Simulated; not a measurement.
Input and command of a calculation (plane waves; scalar-relativistic PAW potentials unless the input names others):

```yaml
crystal:
  lattice:
    - [0.0, -2.72525, -2.72525]
    - [0.0, 2.72525, -2.72525]
    - [5.4505, 0.0, 0.0]
  atoms:
    - { symbol: Ga, position: [0.5164698242, 0.5, 0.4917650879] }
    - { symbol: Ga, position: [0.0164698242, 0.0, -0.0082349121] }
    - { symbol: P, position: [-0.0370741389, 0.5, 0.2685370695] }
    - { symbol: P, position: [0.4629258611, 0.0, 0.7685370695] }
kpoints:
  mp_grid: { grid: [6, 6, 5] }
hamiltonian:
  xc: pbesol
scf:
  occupations: { method: gaussian, width: 0.05 }
  lower_state_search: standard
output:
  forces: true
  eigenvalues: true
  stress: true
```

```bash
dft run input.yaml --threads 2 --pin off --max-ram 5120MiB --backend cpu --events-out ev --progress --plain --runs-dir out
```

Abridged log:
```
Pseudopotentials: kind: paw
Pseudopotential: Ga, paw, valence charge 13, recommended cutoff 420 eV (normal)
Pseudopotential: P, paw, valence charge 5, recommended cutoff 420 eV (normal)
Functional definition: PBEsol
Crystal: 4 atoms, lattice volume = 80.962 Å³
Basis set: ecut = 420 eV, 1539 PW (Γ), exchange–correlation on 54×54×80 points (8 copies of the dense FFT grid, shifted against one another)
Bands: 22, of which v1, the nominal top of the filled ones, is band 18 counted from 1 (17 counted from 0)
Symmetry: 4 space group operations
Space group: R3m (ITA 160), of the structure as read, at distance tolerance 4.3e-5 Å
k-points: 64 of 180 (time reversal used)
Initial density: superposition of atomic densities (neutral atoms: chi_scale 0, normalization atom), corrected by the library's trained network
Initial wavefunctions: pseudopotential atomic-orbital guess
Functional: x = pbesol(κ = 0.804, μ = 0.12345679), c = pbesol(β = 0.046)
SCF iter   1: F=—  HF=-8967.265319 eV  |F-HF|=—  |Δ(HF+E_count)|=         —  Δρ=4.59e-3  dr2=2.24e-2  ethr=1.77e-3  ⟨swp⟩=6.3  Hψ=6967  notcnv=0
SCF iter   2: F=—  HF=-8967.259726 eV  |F-HF|=—  |Δ(HF+E_count)|=   5.59e-3  Δρ=1.85e-3  dr2=4.36e-3  ethr=6.23e-5  ⟨swp⟩=2.9  Hψ=3231  notcnv=0
SCF iter   3: F=—  HF=-8967.258924 eV  |F-HF|=—  |Δ(HF+E_count)|=   8.03e-4  Δρ=5.94e-4  dr2=3.85e-4  ethr=1.21e-5  ⟨swp⟩=2.0  Hψ=1883  notcnv=0
SCF iter   4: F=—  HF=-8967.258875 eV  |F-HF|=—  |Δ(HF+E_count)|=   4.87e-5  Δρ=2.92e-4  dr2=8.63e-5  ethr=1.07e-6  ⟨swp⟩=2.1  Hψ=2522  notcnv=0
SCF iter   5: F=—  HF=-8967.258906 eV  |F-HF|=—  |Δ(HF+E_count)|=   3.13e-5  Δρ=6.94e-5  dr2=3.90e-6  ethr=2.40e-7  ⟨swp⟩=2.0  Hψ=2560  notcnv=0
SCF iter   6: F=—  HF=-8967.258910 eV  |F-HF|=—  |Δ(HF+E_count)|=   4.04e-6  Δρ=1.42e-5  dr2=1.45e-7  ethr=1.08e-8  ⟨swp⟩=3.0  Hψ=2940  notcnv=0
SCF iter   7: F=-8967.258911 eV  HF=-8967.258911 eV  |F-HF|=4.99e-9  |Δ(HF+E_count)|=   2.86e-7  Δρ=1.82e-6  dr2=2.24e-9  ethr=2.78e-10  ⟨swp⟩=6.8  Hψ=6100  notcnv=0
SCF 1 converged in 7 iterations: F = -8967.258911 eV  dr2 = 2.24e-9
SCF converged after 7 iterations
Free energy (F): -8967.258911 eV
Harris-Foulkes:  -8967.258911 eV  (|F-HF|=4.99e-9)
Internal energy: -8967.258911 eV  (E = F + TS)
E sigma→0 (E₀):  -8967.258911 eV
Fermi energy:    7.737134 eV
--- Forces (eV/Å), atoms counted from 1 ---
  atom   1  Ga     2.19902418     2.20427018     2.20427018
  atom   2  Ga     2.19902418     2.20427018     2.20427018
  atom   3  P     -2.19902279    -2.20426869    -2.20426869
  atom   4  P     -2.19902279    -2.20426869    -2.20426869
--- Stress (GPa, compression-positive) ---
        2.497272       6.772722       6.772722
        6.772722       2.671773       6.810264
        6.772722       6.810264       2.671773
  P = ⅓ Tr σ = 2.6136 GPa (26.136 kbar)
```

Apart from outputs and empty bands, the input differs from a reference run on usual settings in kpoints.mp_grid.grid: [8, 8, 6] → [6, 6, 5]; scf.lower_state_search: not typed → "standard"; hamiltonian.xc: "lda" → "pbesol"; basis.ecutwfc: 420 → not typed. The reference, at the same geometry (not necessarily relaxed), gave pressure 0.38 GPa, largest force 3.718 eV/Å, gap on the mesh 0.65 eV. This run converged in 7 SCF iterations (reference: 7) with a total energy on another zero, pressure 2.61 GPa, largest force 3.815 eV/Å, gap on the mesh 0.69 eV. Its k mesh is looser than usual. The Hamiltonian differs as well, so the change in the result can't be put down to that alone.

The run took 2.7 s on 2 threads of Intel(R) Xeon(R) 6975P-C (Granite Rapids) (shared host), peak memory 0.41 GiB.